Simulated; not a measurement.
Crystal: ZrO2.

```
Zr O
1.0
     5.26000    0.00000    0.00000
     0.00000    5.06800    0.00000
     0.00000    0.00000    5.07700
Zr O
4 8
Direct
  0.53000 0.73300 0.25000
  0.47000 0.26700 0.75000
  0.03000 0.26700 0.25000
  0.97000 0.73300 0.75000
  0.72900 0.46300 0.50000
  0.27100 0.53700 0.00000
  0.22900 0.53700 0.50000
  0.77100 0.46300 0.00000
  0.86100 0.93200 0.39400
  0.13900 0.06800 0.89400
  0.36100 0.06800 0.39400
  0.63900 0.93200 0.89400
```

Measurements of this composition are mostly on another form, of space group No. 14.

Base run:

```yaml
Program: an electronic-structure code
Functional: PBE
Potentials_or_basis: built-in PAW
Cutoff: "420 eV (not typed: the program's choice for these potentials)"
k_mesh: 4 × 4 × 4
Occupations: fermi-dirac, width 0.05 eV
Spin: no spin polarisation
```

Its results: band gap on the k mesh 3.88 eV, indirect (least direct gap 4.01 eV); pressure 6.2 GPa; largest force 0.236 eV/Å.

**Question.** The run is repeated on the same cell with these changes: hubbard terms from none to Zr d U = 4 eV; hubbard projectors from none to ortho-atomic (the default). What comes out?

**Answer.** Band gap on the k mesh 4.62 eV, indirect (least direct gap 4.75 eV); pressure 11.2 GPa; largest force 0.227 eV/Å.

The U term pushes filled and empty states of the shell apart.

A k mesh can miss the band edges.

Wall times with 12 atoms in the input: PBE single point, 5.5 s; PBE+U single point, 9 s. They ran on 4 threads of Arm Neoverse V1. Launch command: `dft run input.yaml --threads 4 --pin off --max-ram 11264MiB --backend cpu --events-out ev --progress --plain --runs-dir out`. Each time covers all that its run computed. The hosts were shared, and the program was a development build.
